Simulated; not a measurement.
# NaRhO$_{2}$: pressure against volume

NaRhO$_{2}$, R-3m, a = 3.116 Å, c = 15.321 Å. The structure is a COD entry; whether it is the stable form wasn't checked. The program: r2SCAN, PAW, 500 eV, Γ-centred 12×12×12 mesh on 4 atoms, Gaussian smearing 0.02 eV; no spin polarisation. Shape and atoms are relaxed at each volume; pressure is positive in compression.

```
V (Å³/atom) P (GPa)
     10.093        ?
     10.415     4.23
     10.737     0.00
     11.060    -3.56
     11.382    -6.58
```

Question: Take V0 = 10.737 Å³/atom, fit the third-order Birch–Murnaghan form to the other rows, and predict the missing pressure.

Answer: With the Eulerian strain f = ½[(V0/V)^(2/3) − 1] and y = P/[3f(1 + 2f)^(5/2)], the form is the line y = B0 + 1.5 B0 (B0′ − 4) f. Rows (f, y): 0.01025, 130.8; -0.00978, 127.5; -0.01907, 126.8. Means f = -0.006200, y = 128.37; Σ(Δf)² = 0.0004491, ΣΔfΔy = 0.06329; the slope is their ratio. y = 129.2 + 140.9 f GPa, so B0 = 129.2 GPa and B0′ = 4 + 2 × (140.9)/(3 × 129.2) = 4.73. At V = 10.093, f = 0.02105, y = 132.17 and P = 9.25 GPa. The run gave 9.22 GPa, so the fit is 0.03 GPa too high, a small miss on the scale of the series. The form still works here, 33 % of the fitted range beyond its end.

Cost: 5 runs of about 7.7 core-minutes in all, on Intel Xeon Platinum 8259CL (Skylake/Cascade Lake) (shared hosts).